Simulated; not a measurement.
ZnO with an O vacancy: Gradients around a point defect

Defect: an O vacancy, neutral cell, 31 atoms; a supercell of ZnO (wurtzite type, P6_3mc) built from a COD entry, with all atoms left at the host's positions.

```
Zn O
1.0
     6.49862    0.00000    0.00000
    -3.24931    5.62797    0.00000
     0.00000    0.00000   10.41142
Zn O
16 15
Cartesian
  0.0000 1.8760 2.6029
  0.0000 1.8760 7.8086
  -1.6247 4.6900 2.6029
  -1.6247 4.6900 7.8086
  3.2493 1.8760 2.6029
  3.2493 1.8760 7.8086
  1.6247 4.6900 2.6029
  1.6247 4.6900 7.8086
  1.6247 0.9380 0.0000
  1.6247 0.9380 5.2057
  0.0000 3.7520 0.0000
  0.0000 3.7520 5.2057
  4.8740 0.9380 0.0000
  4.8740 0.9380 5.2057
  3.2493 3.7520 0.0000
  3.2493 3.7520 5.2057
  1.6247 0.9380 7.1787
  0.0000 3.7520 1.9730
  0.0000 3.7520 7.1787
  4.8740 0.9380 1.9730
  4.8740 0.9380 7.1787
  3.2493 3.7520 1.9730
  3.2493 3.7520 7.1787
  0.0000 1.8760 4.5759
  0.0000 1.8760 9.7816
  -1.6247 4.6900 4.5759
  -1.6247 4.6900 9.7816
  3.2493 1.8760 4.5759
  3.2493 1.8760 9.7816
  1.6247 4.6900 4.5759
  1.6247 4.6900 9.7816
```

Sites (sets of like atoms) are named by element and the number of their first atom in this list.

The vacancy sits at fractional position (0.3333, 0.1667, 0.1895).

Method: Kohn–Sham DFT, PBE, plane waves and PAW, scalar-relativistic, collinear spin, 420 eV cutoff, Γ-centred 3×3×2 k-points, Fermi–Dirac smearing 0.01 eV. Start moments as typed (μB): 0.5 0 0.5 0 0.5 0 0 0 0.5 0 0 0 0 0 0 0 0 0 0 0 0 0 0 0 0 0 0 0 0 0 0 by atom.

Conventions: |V_zz| ≥ |V_yy| ≥ |V_xx|, η = (V_xx − V_yy)/V_zz, C_Q = eQV_zz/h.

Moments used: Q(67Zn) = 122.0 mb; Q(17O) = -25.58 mb.

The last gradient column comes from a run on the pure host: its own cell of 4 atoms at the same lattice, PBE, 12×12×7 k-points, atoms as given. Small differences can come from the two k-meshes. Its pressure is 5 GPa.

(1) What gradients do the nuclei at and around the defect feel?

Results:

(1) The start moments die out, and the cell ends without spin.

| site | atoms alike | distance (Å) | V_zz (10²¹ V/m²) | η | C_Q (MHz) | V_zz (η) in the pure host |
| --- | --- | --- | --- | --- | --- | --- |
| Zn9 | 1 | 1.97 | 7.00 | 0.00 | 20.7 | 0.095 (0.00) |
| Zn1 | 3 | 1.98 | 6.51 | 0.01 | 19.2 | 0.095 (0.00) |
| O24 | 3 | 3.21 | 0.45 | 0.19 | -0.279 | -0.18 (0.00) |
| O25 | 3 | 3.21 | 0.55 | 0.39 | -0.341 | -0.18 (0.00) |
| Zn10 | 1 | 3.23 | 0.044 | 0.00 | 0.129 | 0.095 (0.00) |
| O18 | 3 | 3.25 | 0.89 | 0.13 | -0.551 | -0.18 (0.00) |
| Zn11 | 3 | 3.80 | 0.23 | 0.20 | 0.684 | 0.095 (0.00) |
| Zn7 | 1 | 3.80 | -0.018 | 0.00 | -0.053 | 0.095 (0.00) |
| O30 | 1 | 4.57 | -0.14 | 0.00 | 0.089 | -0.18 (0.00) |
| Zn8 | 1 | 5.92 | 0.13 | 0.00 | 0.371 | 0.095 (0.00) |
| O19 | 3 | 6.14 | -0.20 | 0.01 | 0.122 | -0.18 (0.00) |

The nearest sites are listed, then the nearest (where missing) and the farthest of each element: 11 of 15 sites, with |V_zz| up to 0.23 on the others.

Against the pure host, among the host's own atoms, the gradient tensor moves most on Zn9 at 1.97 Å, by 6.91 along its most changed direction (V_zz from 0.095 to 7.00); on O19, the farthest listed (6.14 Å), it moves by 0.02. On Zn1, O25 and O18 the largest value lies along another axis than in the host, so the two V_zz can't be compared directly.

The defect repeats with the cell of 31 atoms, so it feels its images. O18, Zn11, Zn7, O30, Zn8 and O19 lie about as near to a second image as to the first, so V_zz and η there (zeros too) aren't those beside a lone defect. With a gap of 0.4 eV on this mesh, small gradients can still move by 0.1 × 10²¹ V/m² or more as the k-mesh gets denser.  The neighbours have not yet relaxed around the defect (largest force 0.93 eV/Å), and relaxing can change the values around it severalfold.

Cost: of two timed runs behind this (inputs of 4 to 31 atoms), the shorter took 19 s of wall time and the longer 40 s, on 1 to 4 threads of Arm Neoverse N1 or Arm Neoverse V2. Launch command of the longer: `dft run input.yaml --threads 4 --pin off --max-ram 8192MiB --backend cpu --events-out ev --progress --plain --runs-dir out`. The machines were shared, so the times are rough. The program was a development build.
